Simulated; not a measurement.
CrBr2:

```
CELL_PARAMETERS angstrom
3.74467 -1.83106 0.00000
3.74467 1.83106 0.00000
-0.72685 0.00000 6.46595
ATOMIC_POSITIONS crystal
Br 0.35423 0.35423 0.76677
Br 0.64577 0.64577 0.23323
Cr 0.00000 0.00000 0.00000
```

The cell is a database's computed one.

Base run:

```yaml
Program: an electronic-structure code
Functional: PBE
Potentials_or_basis: built-in PAW
Cutoff: "420 eV (not typed: the program's choice for these potentials)"
k_mesh: 8 × 8 × 4
Occupations: fermi-dirac, width 0.05 eV
Spin: no spin polarisation
```

Its results: band gap on the k mesh none (metal or under the smearing width); pressure -4.9 GPa; largest force 0.701 eV/Å.

The run is repeated on the same cell with these changes: spin from no spin polarisation to collinear spin, random start. What comes out?

Band gap on the k mesh 0.51 eV, indirect (least direct gap 0.71 eV); pressure -0.2 GPa; net moment 4.00 μB per cell; site moments Br -0.02; Cr +3.51 μB; largest force 0.136 eV/Å.

Caveats: this functional lacks dispersion, which binds the layers, so the pressure and a relaxed spacing across them are unreliable; semilocal functionals often make such compounds metallic where correlation or magnetic order opens a gap, which also shifts bond lengths (some runs).

A k mesh can miss the band edges.

Time and hardware: of two timed runs behind this (PBE single point; inputs of 3 atoms), the shorter took 8.9 s of wall time and the longer 20 s, on 2 threads of Arm Neoverse N1. Launch command: `dft run input.yaml --threads 2 --pin off --max-ram 5632MiB --backend cpu --events-out ev --progress --plain --runs-dir out`. The hosts were shared, and the program was a development build.
